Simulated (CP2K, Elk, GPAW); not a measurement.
**One calculation of InRh, 3 ways**

```
In Rh
1.0
     3.19600    0.00000    0.00000
     0.00000    3.19600    0.00000
     0.00000    0.00000    3.19600
In Rh
1 1
Cartesian
  1.5980 1.5980 1.5980
  0.0000 0.0000 0.0000
```

Alike in all runs: task equation of state; functional LDA; k mesh 8 × 8 × 8; occupations fermi-dirac, width 0.05 eV; no spin polarisation; no spin-orbit coupling. LDA stands for any of its common fits.

```
                                                          program and potentials  plane-wave cutoff (eV)         notes  equilibrium volume (Å³/atom)  bulk modulus (GPa)
CP2K, GTH_POTENTIALS In GTH-PADE-q13, Rh GTH-PADE-q17; TZVP-MOLOPT-PBE-GTH basis                       -  atomic basis                         15.66               187.4
                                           Elk, all-electron APW+lo, large basis                       -             -                         15.78               189.1
      GPAW, the program's PAW data sets (release 1.2.1) made for this functional                     600             -                         15.85               187.0
```

The equilibrium volume spans 15.66 (CP2K, GTH_POTENTIALS In GTH-PADE-q13, Rh GTH-PADE-q17; TZVP-MOLOPT-PBE-GTH basis) to 15.85 Å³/atom (GPAW, the program's PAW data sets (release 1.2.1) made for this functional), with all-electron results at 15.78. The bulk modulus spans 187.0 (GPAW, the program's PAW data sets (release 1.2.1) made for this functional) to 189.1 GPa (Elk, all-electron APW+lo, large basis), with all-electron results at 189.1. Rows in atomic bases carry the error of their basis and grid, which can be large. For a metal such a mesh isn't converged, which the comparison doesn't need.

Differences between rows come from potentials, basis sets and numerical settings, since the functional is the same but for its coding. Runs on potential files found faulty are left out.

Wall-clock times with 2 atoms in the input: LDA equation of state in GPAW, 92 s on one thread of Arm Neoverse V2. The hosts were shared with other jobs.
